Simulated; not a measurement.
Space group I4/mmm (No. 139). a = 3.862 Å, b = 3.862 Å, c = 9.038 Å, α = 90.00°, β = 90.00°, γ = 90.00°
| atom | site | symmetry | x | y | z |
| --- | --- | --- | --- | --- | --- |
| Zr | 2a | 4/mmm | 0.0000 | 0.0000 | 0.0000 |
| Ga | 2b | 4/mmm | 0.5000 | 0.5000 | 0.0000 |
| Ga | 4d | -4m2 | 0.0000 | 0.5000 | 0.2500 |

Equation of state of this ZrGa₃ structure (not necessarily the ground state), with shape and atoms relaxed at each volume where symmetry leaves them free. It has no gap at any of these volumes. Computed with an electronic-structure code, DFT PBEsol, scalar-relativistic, plane waves, PAW.

Cutoff 420 eV; k points 14×14×14 on the computed 4-atom cell (Γ-centred); Gaussian smearing, width 0.10 eV; no spin polarisation.

| V (Å³/atom) | E − E(largest V) (meV/atom) | P (GPa) |
| --- | --- | --- |
| 14.826 | 56.99 | 18.81 |
| 15.332 | 7.30 | 12.87 |
| 15.837 | -25.16 | 7.85 |
| 16.343 | -43.02 | 3.60 |
| 16.848 | -48.52 | 0.00 |
| 17.353 | -43.57 | -3.04 |
| 17.859 | -29.79 | -5.61 |
| 18.533 | 0.00 | -8.43 |

Question: Fit a third-order Birch–Murnaghan equation to E(V).

Answer: V0 = 16.85 Å³/atom, B0 = 110 GPa, B0' = 4.5.

Wall times with 4 atoms in the input, where recorded: PBEsol fixed-volume relaxation (7 runs), 1.7 to 2.3 min each on one thread of Arm Neoverse V1; PBEsol cell relaxation, 3.2 min on one thread of Arm Neoverse V2. This isn't a like-for-like benchmark. The hosts were shared, so the times are rough. The program was a development build.
